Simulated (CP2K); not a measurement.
Crystal: InTe.

```xyz
2
Lattice="4.3558 0.0000 0.0000 2.1779 3.7722 0.0000 2.1779 1.2574 3.5565" Properties=species:S:1:pos:R:3 pbc="T T T"
Te    4.3558    2.5148    1.7782
In    0.0000    0.0000    0.0000
```

Base run:

```yaml
Program: CP2K 2026.2
Functional: LDA
Potentials_or_basis: POTENTIAL_UZH Te GTH-PBE-q6, In GTH-PBE-q13; TZVP-MOLOPT-PBE-GTH basis
Density_cutoff: 9184 eV
k_mesh: 8 × 8 × 8
Occupations: fermi-dirac, width 0.05 eV
Spin: no spin polarisation
```

Its results: band gap on the k mesh none (metal or under the smearing width); pressure 0.3 GPa.

**Question.** After a change of settings the same cell gave: band gap on the k mesh none (metal or under the smearing width); pressure 2.2 GPa. Which change was it?
A. functional from LDA to BLYP
B. functional from LDA to PBEsol
C. functional from LDA to RPBE
D. functional from LDA to MS2

**Answer.** D.

Caveats: the potentials were made for another functional, which shifts forces and pressure; the basis of atomic orbitals isn't converged, which shifts pressures, moduli and gaps.

Runs at the PBE level aren't shown here.

Cost: 6 timed runs behind this (inputs of 2 atoms) took 37 to 98 s of wall time each (median 43 s), on one thread of Arm Neoverse V2. Launch command: `OMP_NUM_THREADS=1 cp2k.psmp -i inte_charges.inp -o inte_charges.out`. The hosts were shared with other jobs.
